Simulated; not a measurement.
## KAuS: ab initio molecular dynamics

Method: DFT PBE, scalar-relativistic, plane waves, PAW. Cutoff 420 eV, shifted (0.5, 0.5, 0.0 steps) 2×2×1 k-points, Fermi–Dirac smearing of 0.1 eV. The mesh is coarse. Spin–orbit coupling is left out, which matters for the heavy elements here. No spin polarisation.

18 atoms, starting at 1.04 times the perfect crystal's volume (space group Cmcm, the cell as given, not relaxed at this level); Nosé–Hoover thermostat at 1200 K, fixed cell; 25 steps of 3 fs. The run is short and not equilibrated.

First frame:

```
K S Au
1.0
     0.00000   -7.95330    0.00000
     3.19348    3.97665   -6.60580
     6.38696    0.00000    6.60580
K S Au
6 6 6
Direct
  0.21033 0.16667 0.41667
  0.87700 0.50000 0.75000
  0.54367 0.83333 0.08333
  0.78967 0.83333 0.58333
  0.45633 0.16667 0.91667
  0.12300 0.50000 0.25000
  0.79133 0.16667 0.41667
  0.45800 0.50000 0.75000
  0.12467 0.83333 0.08333
  0.20867 0.83333 0.58333
  0.87533 0.16667 0.91667
  0.54200 0.50000 0.25000
  0.00000 0.00000 0.00000
  0.66667 0.33333 0.33333
  0.33333 0.66667 0.66667
  0.83333 0.66667 0.16667
  0.50000 0.00000 0.50000
  0.16667 0.33333 0.83333
```

| Property | Result |
| --- | --- |
| Mean temperature over the second half | 637 K |
| Mean pressure over the second half (kinetic part included) | 2.0 GPa |
| Mean potential energy above the perfect crystal (as given, at volume ratio 1; besides heat the difference comes from the volume, 4 % larger, and the crystal's own forces of up to 0.26 eV/Å and pressure of 2.4 GPa; its own run had another smearing, without effect beside its gap) | 66 meV/atom |
| Drift of the conserved energy over the run | 0.23 meV/atom |
| Mean-square drift of Au from first to last step (mean shift of all atoms removed) | 0.08 Å² |
| Mean-square drift of K from first to last step (mean shift of all atoms removed) | 0.18 Å² |
| Mean-square drift of S from first to last step (mean shift of all atoms removed) | 0.09 Å² |

Pair distribution functions g(r), second half of the run, up to half the cell's height:

| r (Å) | Au-Au | Au-K | Au-S | K-K |
| --- | --- | --- | --- | --- |
| 2.05 | 0.0 | 0.0 | 0.0 | 0.0 |
| 2.15 | 0.0 | 0.0 | 0.2 | 0.0 |
| 2.25 | 0.0 | 0.0 | 6.1 | 0.0 |
| 2.35 | 0.0 | 0.0 | 14.7 | 0.0 |
| 2.45 | 0.0 | 0.0 | 2.9 | 0.0 |
| 2.55 | 0.0 | 0.0 | 0.5 | 0.0 |
| 2.65 | 0.0 | 0.0 | 0.0 | 0.0 |
| 2.75 | 0.0 | 0.0 | 0.0 | 0.0 |
| 2.85 | 0.4 | 0.8 | 0.0 | 0.0 |
| 2.95 | 1.4 | 1.4 | 0.0 | 0.0 |
| 3.05 | 0.7 | 0.4 | 0.0 | 0.0 |
| 3.15 | 0.0 | 1.6 | 0.0 | 1.0 |
| 3.25 | 3.6 | 1.5 | 0.0 | 0.7 |
| 3.35 | 0.6 | 2.4 | 0.0 | 0.5 |

Along the run (potential energy from its first value; pressure with the kinetic part):

```
t (fs) T (K)  ΔE_pot (meV/atom) P (GPa)
   0.0   1200                0.0      1.1
   3.0   1191                1.1      1.2
   6.0   1163                4.5      1.2
   9.0   1120                9.9      1.3
  12.0   1064               16.7      1.4
  15.0   1002               24.4      1.5
  18.0    939               32.2      1.6
  21.0    881               39.5      1.7
  24.0    833               45.5      1.8
  27.0    797               50.1      1.8
  30.0    773               53.3      1.9
  33.0    760               55.2      1.8
  36.0    754               56.3      1.8
  39.0    750               57.1      1.8
  42.0    747               58.0      1.7
  45.0    741               59.3      1.7
  48.0    731               61.2      1.7
  51.0    716               63.7      1.8
  54.0    695               67.0      1.8
  57.0    668               71.1      1.9
  60.0    636               75.9      2.0
  63.0    598               81.3      2.1
  66.0    558               87.2      2.2
  69.0    516               93.2      2.4
  72.0    476               99.0      2.5
  75.0    443              104.0      2.6
```

Wall-clock times with 18 atoms in the input: PBE single point, 3.1 s; PBE dynamics run, 49 s. They ran on 4 threads (processor not recorded). Launch command: `dft run input.yaml --threads 4 --pin off --max-ram 5120MiB --backend cpu --events-out ev --progress --plain --runs-dir out`. This isn't a like-for-like benchmark. The program was a development build.
